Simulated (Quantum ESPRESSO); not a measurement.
Runs of Quantum ESPRESSO 7.5 on TlBr. The structure is cubic, space group Pm-3m (No. 221). Conventional cell: a = 3.980 Å, b = 3.980 Å, c = 3.980 Å, α = 90.00°, β = 90.00°, γ = 90.00°. Tl (site symmetry m-3m) has 8 Br at 3.45 Å as nearest neighbours. Around Br (site symmetry m-3m) lie 8 Tl at 3.45 Å. 

| level | potentials or basis | form of the LDA correlation | pressure (GPa) |
| --- | --- | --- | --- |
| BLYP | PseudoDojo 0.4.1 SR PBE standard | - | (a) |
| PBEsol | PseudoDojo 0.4.1 SR PBEsol standard | - | -1.2 |
| PBE | PseudoDojo 0.4.1 SR PBE standard | - | 1.2 |
| LDA | PseudoDojo 0.4.1 SR LDA standard | PW92 | (b) |
| AM05 | PseudoDojo 0.4.1 SR PBE standard | - | -0.2 |

Alike in all rows: task dielectric tensor; no spin polarisation; cell as given; k mesh 6 × 6 × 6, shifted; cutoff (eV) 844; smearing fermi-dirac 0.05 eV.

**Question.** Fill in the values left out.

**Answer.** (a) 3.6; (b) -2.8.

Caveats: the potentials were made for another functional, which shifts forces and pressure (some runs); the cell is more than 3 GPa from zero pressure, which shifts response properties (some runs).

Run times: 5 timed runs behind this (inputs of 2 atoms) took 2.5 to 3 min of wall time each (median 2.6 min), on one thread of Intel Xeon at 2.5 GHz (Skylake/Cascade Lake). The hosts were shared with other jobs.
